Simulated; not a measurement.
Energy against total moment in FeI2

System: FeI2, an experimental structure (space group P-3m1); the cell holds 3 atoms. Source: COD entry 9009103; it may be a high-temperature, high-pressure or metastable form.

```
Fe I
1.0
     4.04000    0.00000    0.00000
    -2.02000    3.49874    0.00000
     0.00000    0.00000    6.75000
Fe I
1 2
Cartesian
  0.0000 0.0000 0.0000
  0.0000 2.3325 1.6875
  2.0200 1.1662 5.0625
```

Site labels below count the atoms in this order, from 1.

All numbers below come from an electronic-structure code, DFT, PBE+U, PAW, plane waves, scalar-relativistic.

- Hubbard term (Dudarev form): U − J = 5.3 eV on Fe d, on Löwdin-orthonormalised all-electron atomic orbitals
- Plane-wave cutoff: 420 eV
- k-point mesh: 6×6×3 (Γ-centred)
- Occupations: Fermi–Dirac smearing, 0.03 eV
- Valence electrons: 50

The total moment includes the space between the atomic spheres.

A static U favours moments and orbital order; the result depends on U and need not be the measured state.

For a metal this mesh leaves errors of several meV/atom.

The total moment of the cell is held fixed (separate Fermi levels for the two spins), shared at the start among the Fe atoms with one sign; no search for lower states follows. Energies are free energies per cell above the lowest run, the runs with a free moment included. Each row is one local solution, which need not be the lowest state at that M. The run at M = 0 starts without moments and gives the spin-unpolarised solution. The cell holds one magnetic atom, so only parallel order fits; orders in a larger cell may lie lower. The program warns that the SCF threshold is loose for stress, so pressures can be off by 0.1 GPa or more.

The run at M = 3.06 μB took 3.3 s on 2 threads of x86-64 server CPU, on a shared host, peak memory 0.52 GiB.

| fixed M (μB/cell) | F − F(lowest) (meV/cell) | moments of Fe1 I2 I3 (μB) | absolute moment (μB) | pressure (GPa) |
| --- | --- | --- | --- | --- |
| 0.00 | 1280 | 0.00 0.00 0.00 | 0.00 | -4.0 |
| 0.76 | 2027 | 1.24 -0.18 -0.18 | 1.81 | -3.9 |
| 1.53 | 1159 | 2.41 -0.30 -0.30 | 3.42 | -1.1 |
| 2.29 | 212 | 2.75 -0.20 -0.20 | 3.40 | -0.7 |
| 3.06 | 127 | 3.18 -0.08 -0.08 | 3.50 | 0.2 |
| 3.82 | 18 | 3.46 0.09 0.09 | 3.84 | 0.8 |
| 4.59 | 738 | 3.73 0.21 0.21 | 4.59 | 2.5 |
| 5.35 | 1819 | 4.09 0.30 0.30 | 5.35 | 3.8 |
| 6.12 | 3199 | 4.41 0.42 0.42 | 6.12 | 5.9 |

The lowest fixed-moment run is the one at M = 3.82 μB (18 meV). With the constraint released: “usual moment, free total moment [Fe1 4.00 μB]” ends at 4.00 μB, 0 meV; “usual moment scaled by 0.1, free total moment [Fe1 0.40 μB]” ends at 0.00 μB, 1280 meV (read as a possible saddle point). At M = 0.76, 1.53 μB the absolute moment far exceeds M, as opposite spins partly cancel within or between atoms, so the M = 0 row needn't join the others. The rows don't fall on one smooth curve: runs end on different branches of solutions, so neighbouring rows can't be interpolated. The run at M = 0.76 μB reads as a possible saddle point, so a lower state may exist there.
